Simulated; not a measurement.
Tl: the effect of functional

The system is Tl.

```xyz
2
Lattice="3.4560 0.0000 0.0000 -1.7280 2.9930 0.0000 0.0000 0.0000 5.5250" Properties=species:S:1:pos:R:3 pbc="T T T"
Tl    1.7280    0.9977    4.1438
Tl    0.0000    1.9953    1.3813
```

Alike in all runs:

| Property | Result |
| --- | --- |
| Program | unnamed code |
| Task | band structure |
| Potentials or basis | all-electron LAPW, scalar-relativistic |
| Cutoff | 167 eV (chosen from the basis error) |
| Basis error allowed | 0.001 eV/atom |
| k mesh | 9 × 9 × 5 |
| Occupations | fermi-dirac, width 0.05 eV |
| Spin | no spin polarisation |

```tsv
functional	pressure (GPa)
LDA	-1.6
PBEsol	0.2
RPBE	5.4
revPBE	4.8
BLYP	?
r2SCAN	2.1
```

Question: What does the run with functional BLYP give?

Answer: Pressure 7.2 GPa.

Runs at the PBE level aren't shown here.

Cost: 6 timed runs behind this (inputs of 2 atoms) took 16 to 21 s of wall time each (median 18 s), on one thread of Arm Neoverse V1. The hosts were shared with other jobs. The program was a development build.
